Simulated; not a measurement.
**How much do the gradients of SnS depend on the method?**

Cell: a COD entry whose atoms were relaxed with PBE, the cell held.

Space group Pnma (No. 62); a = 11.3200, b = 4.0500, c = 4.2420 Å.

| site | Wyckoff | site symmetry | x | y | z |
| --- | --- | --- | --- | --- | --- |
| Sn | 4c | .m. | 0.1204 | 0.2500 | 0.1080 |
| S | 4c | .m. | 0.8517 | 0.2500 | 0.4769 |

One atom of each set is listed.

First run. Computed with an electronic-structure code: DFT, PBE, plane waves and PAW, scalar-relativistic, 420 eV cutoff, Γ-centred 4×11×10 k-points, Fermi–Dirac smearing 0.02 eV.

```csv
site,V_zz (10²¹ V/m²),η
Sn,-11.20,0.30
S,-2.86,0.08
```

Second run. The same atoms and settings, except that the functional is LDA.

**Question.** What does the second run give?

**Answer.** 

```
site    V_zz     η  change of V_zz
  Sn  -10.70  0.29           +0.50
   S   -2.88  0.09           -0.02
```

The largest change of V_zz is on Sn, from -11.20 to -10.70. In per cent, |V_zz| changes by -4 on Sn, +1 on S (all sites that start above 0.5).

Without spin–orbit coupling (the program notes it for Sn) the gradients can shift by some per cent, and by up to a factor of two, as the program warns.

Time and hardware: of two timed runs behind this (inputs of 8 atoms), the shorter took 54 s of wall time and the longer 2.2 min, on one thread of Intel Xeon Platinum 8488C (Sapphire Rapids). The hosts were shared, so the times are rough. The program was a development build.
